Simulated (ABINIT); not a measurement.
# SnS (F-43m) in ABINIT: settings compared

Aim: see how the results for SnS move with the level of theory and the settings. Levels: LDA, PBEsol. Tasks: equation of state.

Everything below comes from runs of ABINIT 10.8.3 (patched build). Logs are shortened: lines on timing, memory, paths and dates and some standing lists are left out, and cuts for length are marked. The log counts tension as positive stress, the text compression.

**1. Starting point**

It takes space group F-43m (No. 216, cubic). The conventional cell has a = 6.530 Å, b = 6.530 Å, c = 6.530 Å, α = 90.00°, β = 90.00°, γ = 90.00°. Sn (site symmetry -43m) has 4 S at 2.83 Å as nearest neighbours. S (site symmetry -43m) has 4 Sn at 2.83 Å as nearest neighbours.

Measurements of this composition are mostly on another form, of space group No. 62.

**2. Equation of state, LDA**

File run.abi:

```
# Datasets: one volume each
ndtset 7
getwfk -1
scalecart1 3*0.9795861087
scalecart2 3*0.9864848297
scalecart3 3*0.9932883884
scalecart4 3*1.0000000000
scalecart5 3*1.0066227096
scalecart6 3*1.0131594038
scalecart7 3*1.0196128224

# Pseudopotentials
pp_dirpath "./"
pseudos "Sn.LDA_PW-JTH.xml, S.LDA_PW-JTH.xml"

# Structure
acell 8.7260146589 8.7260146589 8.7260146589
rprim
     0.0000000000     0.7071067812     0.7071067812
     0.7071067812     0.0000000000     0.7071067812
     0.7071067812     0.7071067812     0.0000000000
ntypat 2
znucl 50 16
natom 2
typat 1 2
xred
     0.0000000000     0.0000000000     0.0000000000
     0.2500000000     0.2500000000     0.2500000000

# Plane-wave basis
ecut 598.650497 eV
pawecutdg 44.0

# k points
kptopt 1
ngkpt 7 7 7
nshiftk 1
shiftk 0.0 0.0 0.0

# Exchange and correlation
ixc 7

# Bands and occupations
nband 14
occopt 3
tsmear 0.05 eV

# SCF cycle
nstep 100
tolvrs 1.0e-9

# Output
iomode 3
prtwf 1
prtden 0
prteig 0
prtebands 0
enunit 2
```

Potentials or basis: JTH PAW LDA v2.0.

Launch:

```console
$ abinit run.abi > log 2>&1
```

run.abo:

```text
.Version 10.8.3 of ABINIT
 DATASET    1 : space group F-4 3 m (#216); Bravais cF (face-center cubic)
================================================================================
 Values of the parameters that define the memory need for DATASET  1.
     intxc =       0    ionmov =       0      iscf =      17    lmnmax =      18
     lnmax =       6     mgfft =      40  mpssoang =       3    mqgrid =    3001
     natom =       2  nloc_mem =       2    nspden =       1   nspinor =       1
    nsppol =       1      nsym =      24    n1xccc =       1    ntypat =       2
    occopt =       3   xclevel =       1
       mpw =        2197          nfft =       64000          nkpt =          20
 PAW method is used; the additional fine FFT grid is defined by:
   mgfftf=        54    nfftf =    157464
================================================================================
================================================================================
[... 71 lines left out ...]
 DATASET    7 : space group F-4 3 m (#216); Bravais cF (face-center cubic)
================================================================================
 Values of the parameters that define the memory need for DATASET  7.
     intxc =       0    ionmov =       0      iscf =      17    lmnmax =      18
     lnmax =       6     mgfft =      40  mpssoang =       3    mqgrid =    3001
     natom =       2  nloc_mem =       2    nspden =       1   nspinor =       1
    nsppol =       1      nsym =      24    n1xccc =       1    ntypat =       2
    occopt =       3   xclevel =       1
       mpw =        2473          nfft =       64000          nkpt =          20
 PAW method is used; the additional fine FFT grid is defined by:
   mgfftf=        54    nfftf =    157464
================================================================================
================================================================================

--------------------------------------------------------------------------------
------------- Echo of variables that govern the present computation ------------
--------------------------------------------------------------------------------
 -outvars: echo values of preprocessed input variables --------
            acell      8.7260146589E+00  8.7260146589E+00  8.7260146589E+00 Bohr
              amu      1.18710000E+02  3.20660000E+01
             ecut      2.20000000E+01 Hartree
           enunit           2
           getwfk          -1
              ixc           7
           jdtset        1    2    3    4    5    6    7
         kptrlatt        7    0    0      0    7    0      0    0    7
          kptrlen1     5.98351792E+01
          kptrlen2     6.02565676E+01
          kptrlen3     6.06721433E+01
          kptrlen4     6.10821026E+01
          kptrlen5     6.14866316E+01
          kptrlen6     6.18859067E+01
          kptrlen7     6.22800950E+01
            natom           2
            nband          14
           ndtset           7
            ngfft          40      40      40
          ngfftdg          54      54      54
             nkpt          20
            nstep         100
             nsym          24
           ntypat           2
           occopt           3
        pawecutdg      4.40000000E+01 Hartree
           prtden           0
        prtebands           0
           prteig           0
            rprim1     0.0000000000E+00  6.9267198023E-01  6.9267198023E-01
                       6.9267198023E-01  0.0000000000E+00  6.9267198023E-01
                       6.9267198023E-01  6.9267198023E-01  0.0000000000E+00
            rprim2     0.0000000000E+00  6.9755011263E-01  6.9755011263E-01
                       6.9755011263E-01  0.0000000000E+00  6.9755011263E-01
                       6.9755011263E-01  6.9755011263E-01  0.0000000000E+00
            rprim3     0.0000000000E+00  7.0236095512E-01  7.0236095512E-01
                       7.0236095512E-01  0.0000000000E+00  7.0236095512E-01
                       7.0236095512E-01  7.0236095512E-01  0.0000000000E+00
            rprim4     0.0000000000E+00  7.0710678120E-01  7.0710678120E-01
                       7.0710678120E-01  0.0000000000E+00  7.0710678120E-01
                       7.0710678120E-01  7.0710678120E-01  0.0000000000E+00
            rprim5     0.0000000000E+00  7.1178974407E-01  7.1178974407E-01
                       7.1178974407E-01  0.0000000000E+00  7.1178974407E-01
                       7.1178974407E-01  7.1178974407E-01  0.0000000000E+00
            rprim6     0.0000000000E+00  7.1641188486E-01  7.1641188486E-01
                       7.1641188486E-01  0.0000000000E+00  7.1641188486E-01
                       7.1641188486E-01  7.1641188486E-01  0.0000000000E+00
            rprim7     0.0000000000E+00  7.2097514092E-01  7.2097514092E-01
                       7.2097514092E-01  0.0000000000E+00  7.2097514092E-01
[... 15 lines left out ...]
                       1.6433830426E+00  1.6433830426E+00  1.6433830426E+00
           xangst6     0.0000000000E+00  0.0000000000E+00  0.0000000000E+00
                       1.6540546599E+00  1.6540546599E+00  1.6540546599E+00
           xangst7     0.0000000000E+00  0.0000000000E+00  0.0000000000E+00
                       1.6645903240E+00  1.6645903240E+00  1.6645903240E+00
            xcart1     0.0000000000E+00  0.0000000000E+00  0.0000000000E+00
                       3.0221329267E+00  3.0221329267E+00  3.0221329267E+00
            xcart2     0.0000000000E+00  0.0000000000E+00  0.0000000000E+00
                       3.0434162541E+00  3.0434162541E+00  3.0434162541E+00
            xcart3     0.0000000000E+00  0.0000000000E+00  0.0000000000E+00
                       3.0644059951E+00  3.0644059951E+00  3.0644059951E+00
            xcart4     0.0000000000E+00  0.0000000000E+00  0.0000000000E+00
                       3.0851120691E+00  3.0851120691E+00  3.0851120691E+00
            xcart5     0.0000000000E+00  0.0000000000E+00  0.0000000000E+00
                       3.1055438704E+00  3.1055438704E+00  3.1055438704E+00
            xcart6     0.0000000000E+00  0.0000000000E+00  0.0000000000E+00
                       3.1257103046E+00  3.1257103046E+00  3.1257103046E+00
            xcart7     0.0000000000E+00  0.0000000000E+00  0.0000000000E+00
                       3.1456198242E+00  3.1456198242E+00  3.1456198242E+00
             xred      0.0000000000E+00  0.0000000000E+00  0.0000000000E+00
                       2.5000000000E-01  2.5000000000E-01  2.5000000000E-01
            znucl       50.00000   16.00000

================================================================================

 chkinp: Checking input parameters for consistency, jdtset=   1.

 chkinp: Checking input parameters for consistency, jdtset=   2.
[... 35 lines left out ...]
 getcut: wavevector=  0.0000  0.0000  0.0000  ngfft=  40  40  40
         ecut(hartree)=     22.000   => boxcut(ratio)=   2.21628

 getcut : COMMENT -
  Note that boxcut > 2.2 ; recall that boxcut=Gcut(box)/Gcut(sphere) = 2
  is sufficient for exact treatment of convolution.
  Such a large boxcut is a waste : you could raise ecut
  e.g. ecut=   27.015476 Hartrees makes boxcut=2

 Fine grid specifications (used for densities):

 getcut: wavevector=  0.0000  0.0000  0.0000  ngfft=  54  54  54
         ecut(hartree)=     44.000   => boxcut(ratio)=   2.11638

--- Pseudopotential description ------------------------------------------------
- pspini: atom type   1  psp file is ./Sn.LDA_PW-JTH.xml
 Pseudopotential format is: paw10
 basis_size (lnmax)=  6 (lmn_size= 18), orbitals=   0   0   1   1   2   2
 Spheres core radius: rc_sph= 2.51086398
 Shapefunction is BESSEL type: shapef(r,l)=aa(1,l)*jl(q(1,l)*r)+aa(2,l)*jl(q(2,l)*r)
 Radius for shape functions =  1.40702157
 Compensation charge density is not taken into account in XC energy/potential

- pspini: atom type   2  psp file is ./S.LDA_PW-JTH.xml
 Pseudopotential format is: paw10
 basis_size (lnmax)=  4 (lmn_size=  8), orbitals=   0   0   1   1
 Spheres core radius: rc_sph= 1.90380259
 Shapefunction is SIN type: shapef(r)=[sin(pi*r/rshp)/(pi*r/rshp)]**2
 Radius for shape functions =  1.40128485
 Compensation charge density is not taken into account in XC energy/potential

   5.49854936E+02                                ecore*ucvol(ha*bohr**3)
--------------------------------------------------------------------------------

[... 182 lines left out ...]
 getcut: wavevector=  0.0000  0.0000  0.0000  ngfft=  40  40  40
         ecut(hartree)=     22.000   => boxcut(ratio)=   2.20078

 getcut : COMMENT -
  Note that boxcut > 2.2 ; recall that boxcut=Gcut(box)/Gcut(sphere) = 2
  is sufficient for exact treatment of convolution.
  Such a large boxcut is a waste : you could raise ecut
  e.g. ecut=   26.638946 Hartrees makes boxcut=2

 Fine grid specifications (used for densities):

 getcut: wavevector=  0.0000  0.0000  0.0000  ngfft=  54  54  54
         ecut(hartree)=     44.000   => boxcut(ratio)=   2.10157
--------------------------------------------------------------------------------
[... 1107 lines left out ...]
-Cartesian components of stress tensor (GPa)         [Pressure= -4.4006E+00 GPa]
- sigma(1 1)=  4.40064845E+00  sigma(3 2)=  0.00000000E+00
- sigma(2 2)=  4.40064845E+00  sigma(3 1)=  0.00000000E+00
- sigma(3 3)=  4.40064845E+00  sigma(2 1)=  0.00000000E+00

== END DATASET(S) ==============================================================
================================================================================

 -outvars: echo values of variables after computation  --------
            acell      8.7260146589E+00  8.7260146589E+00  8.7260146589E+00 Bohr
           etotal1    -8.0241856644E+01
           etotal2    -8.0241450612E+01
           etotal3    -8.0240827525E+01
           etotal4    -8.0240005725E+01
           etotal5    -8.0238997036E+01
           etotal6    -8.0237820105E+01
           etotal7    -8.0236490231E+01
            fcart1    -3.4803715317E-31 -3.4803715317E-31  1.0441114595E-30
                       3.4803715317E-31  3.4803715317E-31 -1.0441114595E-30
            fcart2    -0.0000000000E+00 -0.0000000000E+00 -0.0000000000E+00
                      -0.0000000000E+00 -0.0000000000E+00 -0.0000000000E+00
            fcart3    -3.2178377574E-32  3.2178377574E-32  1.1798738444E-31
                       3.2178377574E-32 -3.2178377574E-32 -1.1798738444E-31
            fcart4    -8.5233090139E-32 -4.2616545070E-32  1.7046618028E-31
                       8.5233090139E-32  4.2616545070E-32 -1.7046618028E-31
            fcart5    -0.0000000000E+00 -0.0000000000E+00 -0.0000000000E+00
                      -0.0000000000E+00 -0.0000000000E+00 -0.0000000000E+00
[... 38 lines left out ...]
                       0.0000000000E+00  0.0000000000E+00  0.0000000000E+00
           xangst1     0.0000000000E+00  0.0000000000E+00  0.0000000000E+00
                       1.5992438720E+00  1.5992438720E+00  1.5992438720E+00
           xangst2     0.0000000000E+00  0.0000000000E+00  0.0000000000E+00
                       1.6105065239E+00  1.6105065239E+00  1.6105065239E+00
           xangst3     0.0000000000E+00  0.0000000000E+00  0.0000000000E+00
                       1.6216138165E+00  1.6216138165E+00  1.6216138165E+00
           xangst4     0.0000000000E+00  0.0000000000E+00  0.0000000000E+00
                       1.6325709989E+00  1.6325709989E+00  1.6325709989E+00
           xangst5     0.0000000000E+00  0.0000000000E+00  0.0000000000E+00
                       1.6433830426E+00  1.6433830426E+00  1.6433830426E+00
           xangst6     0.0000000000E+00  0.0000000000E+00  0.0000000000E+00
                       1.6540546599E+00  1.6540546599E+00  1.6540546599E+00
           xangst7     0.0000000000E+00  0.0000000000E+00  0.0000000000E+00
                       1.6645903240E+00  1.6645903240E+00  1.6645903240E+00
             xred      0.0000000000E+00  0.0000000000E+00  0.0000000000E+00
                       2.5000000000E-01  2.5000000000E-01  2.5000000000E-01
 Calculation completed.
```

It took 6.5 min on 1 thread of AMD EPYC, shared host; peak memory 0.15 GiB.

Results:

- Equilibrium volume: 31.91 Å³/atom (rough: see the caveat)
- Bulk modulus: 38 GPa (rough)

Energy against volume, from the lowest point:
| volume (Å³/atom) | energy (meV/atom) |
| --- | --- |
| 32.722 | 0.00 |
| 33.418 | 5.52 |
| 34.114 | 14.00 |
| 34.810 | 25.18 |
| 35.506 | 38.91 |
| 36.203 | 54.92 |
| 36.899 | 73.01 |

Caveat: pressures at fixed basis lie under the slope of the energies; the minimum lies near or beyond the end of the volumes run.

[end of part 1 of 2]
